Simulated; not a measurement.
The cell is BaZn2P2 (started from an entry of an open crystallographic database); cell and atoms were relaxed with r2SCAN. Ba has 8 P at 3.40 Å; Zn has 4 P at 2.47 Å; P has 4 Zn at 2.47 Å and 4 Ba at 3.40 Å.

Space group I4/mmm (No. 139). a = 4.001 Å, b = 4.001 Å, c = 13.286 Å, α = 90.00°, β = 90.00°, γ = 90.00°
```
atom  site  symmetry       x       y       z
  Ba    2a     4/mmm  0.0000  0.0000  0.0000
  Zn    4d      -4m2  0.0000  0.5000  0.2500
   P    4e       4mm  0.0000  0.0000  0.3586
```

The questions ask for values computed with a plane-wave code on this geometry. Non-magnetic throughout; all numbers are computed.

Given (10×10×10 mesh): LDA gives no gap: the lowest nominally empty band dips 0.25 eV below the top of the last filled one (its bottom at M, the top at Γ), so the cell is a metal or semimetal at this level.

**Question.** What does PBE give for the gap (10×10×10 mesh)?

**Answer.** PBE gives no gap: the lowest nominally empty band dips 0.10 eV below the top of the last filled one (its bottom at M, the top at Γ), so the cell is a metal or semimetal at this level.

**Question.** What does PBE+SOC give for the gap (10×10×10 mesh)?

**Answer.** PBE+SOC gives no gap: the lowest nominally empty band dips 0.11 eV below the top of the last filled one (its bottom at M, the top at Γ), so the cell is a metal or semimetal at this level. Spin-orbit coupling itself accounts for -0.01 eV.

**Question.** What does HSE06 give for the gap (6×6×6 mesh)?

**Answer.** HSE06 gives an indirect gap of 0.55 eV, from Γ to M; the least direct gap is 1.00 eV at Γ.

Only the levels marked +SOC include spin-orbit coupling.

Wall time of the runs with 5 atoms in the input, where recorded: LDA single point, 9.2 s; PBE band structure, 9.3 s; PBE relaxation, 16 s; r2SCAN relaxation, 28 s. They ran on 2 threads (processor not recorded). Launch command: `dft run input.yaml --threads 2 --pin off --max-ram 18432MiB --backend cpu --events-out ev --progress --plain --runs-dir out`. This isn't a like-for-like benchmark. The program was a development build.
